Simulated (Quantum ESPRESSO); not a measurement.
# LuAs under changes of volume

One of the cells (22.863 Å³/atom); the others are scaled copies at fixed shape and fractional positions:

```xyz
2
Lattice="0.0000 2.8382 2.8382 2.8382 0.0000 2.8382 2.8382 2.8382 0.0000" Properties=species:S:1:pos:R:3 pbc="T T T"
Lu    2.8382    2.8382    2.8382
As    0.0000    0.0000    0.0000
```

The cell is a database's computed one.

```yaml
Program: Quantum ESPRESSO 7.5
Functional: LDA
Potentials_or_basis: SSSP 1.3 efficiency PBE
Cutoff: 748 eV
Density_cutoff: 5987 eV
k_mesh: 8 × 8 × 8
Occupations: fermi-dirac, width 0.05 eV
Spin: no spin polarisation
```

```csv
volume (Å³/atom),energy over the lowest point (meV/atom),pressure (GPa)
21.491,0.00,0.2
21.948,?,?
22.405,8.38,-3.3
22.863,19.79,-4.9
23.320,35.34,-6.3
23.777,54.66,-7.6
24.234,77.34,-8.6
```

What does the run at 21.948 Å³/atom give?

Energy over the lowest point 1.62 meV/atom; pressure -1.6 GPa.

Worked out: A Birch-Murnaghan fit of order 3 (a polynomial in V^(-2/3)) to the other rows has its minimum at 21.58 Å³/atom with B0 = V·E''(V) = 92 GPa and B' = 4.0. It gives 1.62 meV/atom at 21.948 Å³/atom, against the run's 1.62, and -dE/dV = -1.5 GPa, against -1.6.

Energies are extrapolated to zero smearing.

Caveats: the potentials were made for another functional, which shifts forces and pressure.

Timing: 7 timed runs behind this (LDA single point; inputs of 2 atoms) needed 33 to 40 s of wall time each (median 34 s), on one thread of Arm Neoverse V2. Launch command: `OMP_NUM_THREADS=1 pw.x -in pw.in > pw.out`. The hosts were shared with other jobs.
